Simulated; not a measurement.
Working through a comparison of functionals at one structure of RbH, space group Fm-3m

With the program's Python interface.

Run as a notebook:

```python
import dft as az
from ase import Atoms
```

```python
atoms = Atoms(
    ['Rb', 'H'],
    scaled_positions=[
        (0.0, 0.0, 0.0),
        (0.5, 0.5, 0.5),
    ],
    cell=[
        (0.0, 3.0185, 3.0185),
        (3.0185, 0.0, 3.0185),
        (3.0185, 3.0185, 0.0),
    ],
    pbc=True,
)
system = az.Crystal.from_ase(atoms)
```

```python
setup = (
    system.calculation()
    .pseudopotentials('paw')
    .kpoints(6)
    .occupations('fixed')
    .basis(34 * az.Ry)
    .stress()
)
```

```python
rows = []
for value in ['blyp', 'pbesol', 'lda']:
    summary = setup.functional(value).run(threads=1, pin='off').report
    rows.append((value, summary['free_energy_ev'] / len(summary['lattice']['sites']), summary['n_iterations'], sum(summary['stress_gpa'][i][i] for i in range(3)) / 3, summary['n_kpoints']))
```

```python
print('  functional   F/atom (eV)    iterations       P (GPa)      k-points')
for row in rows:
    print(f'{str(row[0]):>12s}  {row[1]:12.5f}  {row[2]:12d}  {row[3]:12.3f}  {row[4]:12d}')
```

      functional   F/atom (eV)    iterations       P (GPa)      k-points
            blyp   -1647.99499             6         0.593            16
          pbesol   -1616.48381             6        -0.617            16
             lda   -1593.37630             6        -1.468            16

From lowest to highest: LDA (-1.5 GPa), PBEsol (-0.6 GPa) and BLYP (0.6 GPa). At a fixed cell a lower pressure usually means a smaller equilibrium volume, so LDA prefers the smallest cell and BLYP the largest. Gaps by band count in the reports: BLYP 3.05 eV, PBEsol 2.73 eV and LDA 2.54 eV (Kohn-Sham values on this mesh, as a rule under measured gaps).

What to keep in mind:
- Pressure is positive in compression.
- The starting cell is as deposited in a crystallographic database; the results hold for this polymorph, which needn't be the stable one.
- Total energies of different functionals can't be compared; pressures, moments and gaps at this one structure can.
- It ran for 2.4 s on 1 thread of Arm Neoverse V2, with other jobs on the host, peak memory 0.34 GiB.
